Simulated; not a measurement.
**Energy ranking of RhPb structures**

These are results of DFT PBE, scalar-relativistic, plane waves, PAW, not measurements. Settings: cutoff 420 eV, Γ-centred meshes spaced at most about 0.3 Å⁻¹, and about 0.25 Å⁻¹ or finer for metals (2π included), Gaussian smearing. No spin polarisation.

Energies over the elements count from the elements' standard structures at the same level, with no fitted energy shifts.

These are static total energies at zero pressure. Larger cells and other orderings weren't all tried, so the list isn't exhaustive. The k mesh leaves some 4 meV/atom of noise in the energy of each metallic cell. Spin–orbit coupling, which can matter for Pb, is left out.

Invented guesses and database cells were relaxed alike, and ends that match in structure were merged. ΔE counts from the first row. Coordination counts all near atoms (those within 1.25 times the shortest distance at each site; a plus sign parts nearer from farther groups; a slash parts the counts of unlike sites). The ends were matched against large subsets of the Crystallography Open Database and the Materials Project, so a missing match doesn't prove that a structure is unreported.

| # | reached from | type and space group | atoms | Å³/atom | coordination | ΔE (meV/atom) | gap on mesh (eV) | in databases |
| --- | --- | --- | --- | --- | --- | --- | --- | --- |
| 1 | a cell as deposited in COD | CoSn, P6/mmm (No. 191) | 6 | 21.6 | Rh 10, Pb 6/6+3 | 0 | 0.00 | COD |
| 2 | close-packed layers stacked AB | tungsten carbide, P-6m2 (No. 187) | 2 | 20.2 | Rh 6+6, Pb 6+6 | 199 | 0.00 | no match |
| 3 | caesium chloride type (Pm-3m) | caesium chloride, Pm-3m (No. 221) | 2 | 19.3 | Rh 8+6, Pb 8+6 | 203 | 0.00 | no match |
| 4 | NaTl (B32) type (Fd-3m) | NaTl (B32), Fd-3m (No. 227) | 4 | 20.2 | Rh 8+6, Pb 8+6 | 428 | 0.00 | no match |

The lowest: Space group P6/mmm (No. 191), hexagonal, a = 5.753 Å, c = 4.515 Å. Rh is surrounded by 6 Pb at 2.80–2.88 Å and 4 Rh at 2.88 Å; Pb on a site of symmetry -6m2 is surrounded by 6 Rh at 2.80 Å and 3 Pb at 3.32 Å; Pb on a site of symmetry 6/mmm has 6 Rh at 2.88 Å. Its energy over the elements is −0.07 eV/atom. It is a structure that the Crystallography Open Database (COD) lists.

```
CELL_PARAMETERS angstrom
5.75290 0.00000 0.00000
-2.87645 4.98216 0.00000
0.00000 0.00000 4.51454
ATOMIC_POSITIONS crystal
Rh 0.50000 0.00000 0.00000
Rh 0.50000 0.50000 0.00000
Rh 0.00000 0.50000 0.00000
Pb 0.33333 0.66667 0.50000
Pb 0.66667 0.33333 0.50000
Pb 0.00000 0.00000 0.00000
```

The second: Space group P-6m2 (No. 187), hexagonal, a = 3.410 Å, c = 4.019 Å. Rh has 6 Pb at 2.81 Å; Pb is surrounded by 6 Rh at 2.81 Å. Counting all near atoms, the first has Rh 10, Pb 6/6+3 and the second has Rh 6+6, Pb 6+6. Cells relaxed within their symmetry can be saddle points. Some types were kept out of the candidates beforehand, so the set may lack a known form.
